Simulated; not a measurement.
Superlattices of relaxed bulk AgI (P6_3mc, 36.44 Å³/atom, gap on the mesh 1.37 eV) and CuI in the same structure; m/n counts planes of the exchanged element, first for AgI. Cell and atoms are relaxed, and the formation energy counts from both relaxed end members.

Level of theory: DFT PBE, scalar-relativistic, plane waves, PAW.

Plane waves to 420 eV, a k mesh through Γ of 6×6×2 on the computed 12-atom cell and Gaussian smearing (0.02 eV); no spin polarisation.

Start (1/2 along [001]):

```xyz
12
Lattice="4.4264 0.0000 0.0000 -2.2132 3.8334 0.0000 0.0000 0.0000 21.7204" Properties=species:S:1:pos:R:3 pbc="T T T"
Cu    2.2132    1.2778    4.5443
Ag    0.0000    2.5556    0.9243
I     2.2132    1.2778    0.0170
I     0.0000    2.5556    3.6370
Ag    2.2132    1.2778   11.7844
Cu    0.0000    2.5556    8.1644
I     2.2132    1.2778    7.2571
I     0.0000    2.5556   10.8771
Cu    2.2132    1.2778   19.0246
Cu    0.0000    2.5556   15.4045
I     2.2132    1.2778   14.4972
I     0.0000    2.5556   18.1173
```

Give the relaxed structure and its energy.

The free energy falls by 36 meV/atom.

```
formation energy (meV/atom) : 15.1
volume (Å³/atom)            : 30.57
gap on the mesh (eV)        : 1.00
```

Relaxed structure:
```
CELL_PARAMETERS angstrom
4.37597 0.00000 0.00000
-2.18798 3.78970 0.00000
0.00000 0.00000 22.11889
ATOMIC_POSITIONS crystal
Cu 0.66667 0.33333 0.21354
Ag 0.33333 0.66667 0.04824
I 0.66667 0.33333 0.98946
I 0.33333 0.66667 0.17548
Ag 0.66667 0.33333 0.54824
Cu 0.33333 0.66667 0.37053
I 0.66667 0.33333 0.33274
I 0.33333 0.66667 0.48946
Cu 0.66667 0.33333 0.87053
Cu 0.33333 0.66667 0.71354
I 0.66667 0.33333 0.67548
I 0.33333 0.66667 0.83274
```

Spin-orbit coupling is left out, which matters for the bands of heavy elements.

It took 10 min on 2 threads of Arm Neoverse N1 (shared host), peak memory 1.1 GiB.